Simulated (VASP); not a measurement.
The system is HfTeSe.

```
Hf Te Se
1.0
     3.88401    0.00000    0.00000
    -1.94201    3.36365    0.00000
     0.00000    0.00000    6.76958
Hf Te Se
1 1 1
Direct
  0.00000 0.00000 0.98177
  0.66667 0.33333 0.25072
  0.33333 0.66667 0.76752
```

The cell comes from a database or a generator and needn't be the stable form of this composition.

```yaml
Program: VASP 6.6.1
Task: relaxation of cell and atoms
Functional: PBE
Potentials_or_basis: VASP PAW PBE potentials, release 64 (Hf_pv, Te, Se)
Cutoff: 600 eV
k_mesh: 8 × 8 × 4
Occupations: fermi-dirac, width 0.05 eV
Spin: no spin polarisation
```

At the start: pressure 0.8 GPa; volume 29.48 Å³/atom.

Question: Where does the relaxation end?

Answer: Over 21 steps the energy falls by 4.7 meV/atom and the volume is 30.98 Å³/atom (+5.1 %); space group P3m1 (No. 156, to 0.05 Å).

Step by step:
| step | energy change (eV) | largest force (eV/Å) | pressure (GPa) | volume (Å³) |
| --- | --- | --- | --- | --- |
| 1 | 0.0000 | 0.2713 | 0.83 | 88.44 |
| 2 | -0.0038 | 0.1932 | -1.06 | 90.40 |
| 3 | -0.0067 | 0.0129 | -0.34 | 89.62 |
| 4 | -0.0099 | 0.0401 | -0.15 | 89.24 |
| 5 | -0.0108 | 0.0664 | 0.01 | 88.94 |
| 6 | -0.0108 | 0.0682 | 0.02 | 88.93 |
| 7 | -0.0111 | 0.0259 | 0.08 | 88.94 |
| 8 | -0.0112 | 0.0340 | 0.12 | 88.95 |
| 9 | -0.0114 | 0.0581 | 0.00 | 89.21 |
| 10 | -0.0115 | 0.0822 | -0.11 | 89.47 |
| 11 | -0.0116 | 0.0785 | -0.10 | 89.53 |
| 12 | -0.0120 | 0.0661 | -0.07 | 89.72 |
| 13 | -0.0126 | 0.0407 | -0.03 | 90.09 |
| 14 | -0.0134 | 0.0241 | 0.09 | 90.84 |
| 15 | -0.0130 | 0.1193 | 0.35 | 92.33 |
| 16 | -0.0136 | 0.0557 | 0.20 | 91.41 |
| 17 | -0.0137 | 0.0543 | 0.13 | 91.72 |
| 18 | -0.0139 | 0.0497 | -0.07 | 92.64 |
| 19 | -0.0140 | 0.0290 | -0.04 | 92.76 |
| 20 | -0.0140 | 0.0166 | -0.01 | 93.01 |
| 21 | -0.0140 | 0.0023 | -0.03 | 92.93 |

Final structure:
```cif
data_structure
_symmetry_space_group_name_H-M 'P 1'
_symmetry_Int_Tables_number 1
_cell_length_a 3.8608
_cell_length_b 3.8608
_cell_length_c 7.1993
_cell_angle_alpha 90.000
_cell_angle_beta 90.000
_cell_angle_gamma 120.000
_cell_volume 92.93
loop_
_atom_site_label
_atom_site_type_symbol
_atom_site_fract_x
_atom_site_fract_y
_atom_site_fract_z
_atom_site_occupancy
Hf1 Hf 0.00000 0.00000 0.98227 1
Te1 Te 0.66667 0.33333 0.24131 1
Se1 Se 0.33333 0.66667 0.77642 1
```

Caveat: this functional lacks dispersion, which binds the layers, so the pressure and a relaxed spacing across them are unreliable.

Timing: the PBE cell relaxation behind this (3 atoms in its input) took 13 min on one MPI rank of Intel Xeon Platinum 8259CL (Skylake/Cascade Lake). Launch command: `mpirun -np 1 vasp_std > vasp.out`. The host was shared, so the time is rough.
